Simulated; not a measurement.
## Calculated with an electronic-structure code: HfOs, settings compared

The input file (plane waves):

```yaml
crystal:
  lattice:
    - [3.266754, 0.0, 0.0]
    - [0.0, 3.266754, 0.0]
    - [0.0, 0.0, 3.266754]
  atoms:
    - { symbol: Os, position: [0.5, 0.5, 0.5] }
    - { symbol: Hf, position: [0.0, 0.0, 0.0] }
  symmetry: { tolerance: 0.0003 }
kpoints:
  mp_grid: { grid: [6, 6, 6], shift: [0, 0, 0] }
magnetization:
  spin_polarized: false
scf:
  occupations: { method: cold, width: 0.0485 }
hamiltonian:
  pseudopotentials: { kind: paw }
  xc: pbe
basis:
  ecutwfc: 420
output:
  forces: true
  stress: true
  eigenvalues: true
  write_density: true
  write_potential: true
  elf: true
  volumetric_format: npy
```

Run with:

```bash
dft run input.yaml --threads 1 --pin off --max-ram 2560MiB --backend cpu --events-out ev --progress --plain --runs-dir out
```

Origin of the cell: a database entry, scaled a little.

Output of this run (shortened):

```
Pseudopotentials: kind: paw
Pseudopotential: Os, paw, valence charge 16, recommended cutoff 420 eV (normal), Os.paw
Pseudopotential: Hf, paw, valence charge 26, recommended cutoff 420 eV (normal), Hf.paw
Functional definition: PBE
  exchange = pbe_x(kappa = kappa, mu = beta*pi^2/3)
  correlation = pbe_c(beta = beta)
Crystal: 2 atoms, lattice volume = 34.862 Å³
Basis set: ecut = 420 eV, 691 PW (Γ), exchange–correlation on 48×48×48 points (8 copies of the dense FFT grid, shifted against one another)
Bands: 26, of which v1, the nominal top of the filled ones, is band 21 counted from 1 (20 counted from 0)
Symmetry: 48 space group operations
Space group: Pm-3m (ITA 221), of the structure as read, at distance tolerance 9.8e-4 Å
k-points: 20 of 216
[… 4 lines left out …]
Initial density: superposition of atomic densities (neutral atoms: chi_scale 0, normalization atom), corrected by the library's trained network
Functional: x = pbe(κ = 0.804, μ = 0.219515), c = pbe(β = 0.066725)
SCF iter   1: F=—  HF=-27107.185003 eV  Δρ=8.72e-3  dr2=4.99e-2
SCF iter   2: F=—  HF=-27107.180087 eV  S|Δr|=    0.00e0  Δρ=5.02e-3  dr2=1.74e-2
SCF iter   3: F=—  HF=-27107.177327 eV  S|Δr|=    0.00e0  Δρ=7.26e-4  dr2=3.19e-4  defer=3
SCF iter   4: F=—  HF=-27107.177200 eV  S|Δr|=    0.00e0  Δρ=4.89e-4  dr2=6.24e-5  defer=3
SCF iter   5: F=—  HF=-27107.177172 eV  S|Δr|=    0.00e0  Δρ=1.27e-4  dr2=4.42e-6  defer=3
SCF iter   6: F=—  HF=-27107.177171 eV  S|Δr|=    0.00e0  Δρ=2.72e-5  dr2=1.52e-7  defer=3
SCF iter   7: F=-27107.177171 eV  HF=-27107.177171 eV  S|Δr|=    0.00e0  Δρ=5.51e-6  dr2=8.38e-9
SCF 1 converged in 7 iterations: F = -27107.177171 eV  dr2 = 8.38e-9
SCF converged after 7 iterations
Stability not checked: this state was not tested for a lower state beside it, because cold or Methfessel-Paxton smearing, or corrected tetrahedra, fill the levels in a way that the test cannot read (fill_not_monotonic; […]
Free energy (F): -27107.177171 eV
Harris-Foulkes:  -27107.177171 eV  (|F-HF|=1.31e-8)
Internal energy: -27107.176730 eV  (E = F + TS)
E sigma→0 (E₀):  -27107.177024 eV
Entropy (-TS):   -0.000441 eV (-0.221 meV/atom)
Fermi energy:    23.273945 eV
--- Per-component energies (eV) ---
  E_band       = 17.027890
  E_kinetic    = 986.530784
  E_local      = -5699.603697  (includes V_loc(G=0)·N_el)
  E_nonlocal   = -1245.656984
  E_hartree    = 2657.847190
  E_xc         = -567.367574
  E_vxc        = -550.925906  (∫ρ·V_xc dr)
  E_paw        = -15940.326237  (= ΣΔE_a)
  E_vpaw       = 1210.993404  (= ΣTr[D̂ρ^β])
  E_aug_tail   = -0.000064  (compensation charges beyond the density's cutoff)
  E_ewald      = -7298.600148
  E_smearing   = -0.000441  (= −TS)
  Σ components = -27107.177171   (vs F -27107.177171, Δ=0.00e0)
--- Forces (eV/Å), atoms counted from 1 ---
  atom   1  Os     0.000000    -0.000000     0.000000
  atom   2  Hf     0.000000    -0.000000     0.000000
  max |Σ_I F_I| component: 0.0 eV/Å
--- Stress (GPa, compression-positive) ---
       -0.756790       0.000000       0.000000
        0.000000      -0.756790      -0.000000
        0.000000      -0.000000      -0.756790
  P = ⅓ Tr σ = -0.7568 GPa (-7.568 kbar)
```

The same input was run again with these changes:

1. `scf.occupations.method` cold → methfessel_paxton; `scf.occupations.width` 0.0485 → 0.001
2. `scf.algorithm` default → direct_min; `basis.ecutrho_ratio` default → 9
3. `kpoints.mp_grid.shift` [0, 0, 0] → [0.5, 0.5, 0.5]
4. `scf.mixing` default → { algorithm: anderson, beta: 1.0, ndim: 1, preconditioner: none }; `scf.max_iter` default → 50

```json
{"run": "base", "end": "converged", "SCF iterations": "7", "P (GPa)": "-0.76", "max force component (eV/Å)": "0.000", "moment (μB)": "–", "ΔE(σ→0) (meV/atom)": "0"}
{"run": "1", "end": "converged", "SCF iterations": "6", "P (GPa)": "-0.76", "max force component (eV/Å)": "0.000", "moment (μB)": "–", "ΔE(σ→0) (meV/atom)": "0.14"}
{"run": "2", "end": "converged", "SCF iterations": "7", "P (GPa)": "-0.76", "max force component (eV/Å)": "0.000", "moment (μB)": "–", "ΔE(σ→0) (meV/atom)": "0.00"}
{"run": "3", "end": "converged", "SCF iterations": "6", "P (GPa)": "-0.61", "max force component (eV/Å)": "0.000", "moment (μB)": "–", "ΔE(σ→0) (meV/atom)": "-37.45"}
{"run": "4", "end": "SCF not converged", "SCF iterations": "50", "P (GPa)": "–", "max force component (eV/Å)": "–", "moment (μB)": "–", "ΔE(σ→0) (meV/atom)": "–"}
```

Energies are compared only where functional, datasets, charge and starting cell are the same.

Caveats of the base run: no moments, though an odd count or open d shells may carry them; no spin-orbit coupling, though heavy elements are present; the k mesh is coarse if the cell is a metal.

The base run took 1.7 s on 1 thread of Intel(R) Xeon(R) Platinum 8259CL CPU @ 2.50GHz (Skylake/Cascade Lake) (shared host), peak memory 0.42 GiB, from the program's own first density.
